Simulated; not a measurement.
Crystal: GdAlO3.

```
Gd Al O
1.0
     3.73533    0.00000    0.00000
     0.00000    3.73533    0.00000
     0.00000    0.00000    3.73533
Gd Al O
1 1 3
Cartesian
  0.0000 0.0000 0.0000
  1.8677 1.8677 1.8677
  1.8677 1.8677 0.0000
  1.8677 0.0000 1.8677
  0.0000 1.8677 1.8677
```

The cell comes from a database or a generator and needn't be the stable form of this composition.

Program: an electronic-structure code. Alike in all runs: task band structure; potentials or basis built-in PAW; spin collinear, ferromagnetic start; cell as given; smearing fermi-dirac 0.05 eV.

Q: Order these runs on this cell by their band gap on the k mesh, lowest first.
A. level PBE0; k mesh 6 × 6 × 6; cutoff (eV) 420; points for each segment of the path 4
B. level HSE06; k mesh 6 × 6 × 6; cutoff (eV) 420; points for each segment of the path 4
C. level LDA; k mesh 7 × 7 × 7; cutoff (eV) 420; points for each segment of the path 14
D. level r2SCAN; k mesh 7 × 7 × 7; cutoff (eV) 500; points for each segment of the path 14

A: C (1.80 eV), D (3.16 eV), B (4.05 eV), A (4.78 eV).

Caveats: spin-orbit coupling is left out, which moves the levels of the heavy elements; a cell with one magnetic atom can't hold antiferromagnetic order, which such compounds often take; the magnetic or orbital state may not be the lowest (some runs); the k mesh misses the band edges, so the gap on the mesh is wider than the one along the path (some runs); without U or exact exchange the f levels are misplaced, which can shift volumes (some runs).

Not every run made on this cell is shown here.

Timing: 4 timed runs behind this (inputs of 5 atoms) took 15 s to 2.5 min of wall time each, on 2 threads of AMD EPYC 7R13 (Zen 3) or Arm Neoverse N1, plus one NVIDIA H100 GPU for 2 of the runs. Of these: LDA band structure, 15 s on 2 threads; PBE0 band structure, 2.5 min on one NVIDIA H100 GPU, with 2 threads. This isn't a like-for-like benchmark. The hosts were shared, and the program was a development build.
